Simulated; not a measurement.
Runs of the program on BaTiO3. The structure is cubic, space group Pm-3m (No. 221). Conventional cell: a = 4.006 Å, b = 4.006 Å, c = 4.006 Å, α = 90.00°, β = 90.00°, γ = 90.00°. Ba (site symmetry m-3m) has 12 O at 2.83 Å as nearest neighbours. Ti (site symmetry m-3m) has 6 O at 2.00 Å as nearest neighbours. Around O (site symmetry 4/mmm) lie 2 Ti at 2.00 Å.

| task | level | cutoff (eV) | basis error allowed | gap on the mesh (eV) | pressure (GPa) | V0 of scaled cells (Å³/atom) | B0 (GPa) |
| --- | --- | --- | --- | --- | --- | --- | --- |
| band structure | r2SCAN | 358 | 0.002 eV/atom | (c) | (b) | - | - |
| band structure | PBE | 358 | 0.002 eV/atom | 1.86 | 1.7 | - | - |
| band structure | LDA | 357 | 0.002 eV/atom | (a) | -9.3 | - | - |
| band structure | PBEsol | 358 | 0.002 eV/atom | 1.82 | -4.6 | - | - |
| equation of state | PBE | - | 0.001 eV/atom | - | - | 12.99 | 163 |
| single point | PBEsol | 388 | 0.001 eV/atom | 1.82 | -4.6 | - | - |
| single point | PBE | 387 | 0.001 eV/atom | 1.86 | 1.7 | - | - |
| equation of state | PBEsol | - | 0.001 eV/atom | - | - | 12.51 | 180 |

Alike in all rows: potentials or basis all-electron LAPW, scalar-relativistic; no spin polarisation; cell as given; k mesh 7 × 7 × 7; smearing fermi-dirac 0.05 eV.

Question: Estimate the missing entries.

Answer: (a) 1.78; (b) -1.6; (c) 2.21.

Caveats: spin-orbit coupling is left out, which moves the levels of the heavy elements (some runs); an odd mesh through Γ misses points on the zone boundary, where band edges often lie (some runs).

A k mesh can miss the band edges, and the runs leave out spin-orbit coupling on Ba.

Not every run made on this cell is shown here.

Time and hardware: 8 timed runs behind this (inputs of 5 atoms) took 9.2 s to 2.3 min of wall time each (median 20 s), on 4 threads of various Arm Neoverse and Intel Xeon processors. Of these: PBEsol single point, 9.2 s; PBE single point, 19 s; PBE band structure, 20 s; PBEsol band structure, 20 s; PBEsol equation of state, 56 s; PBE equation of state, 2.3 min. The times give a sense of scale, and aren't a controlled comparison. The hosts were shared, and the program was a development build.
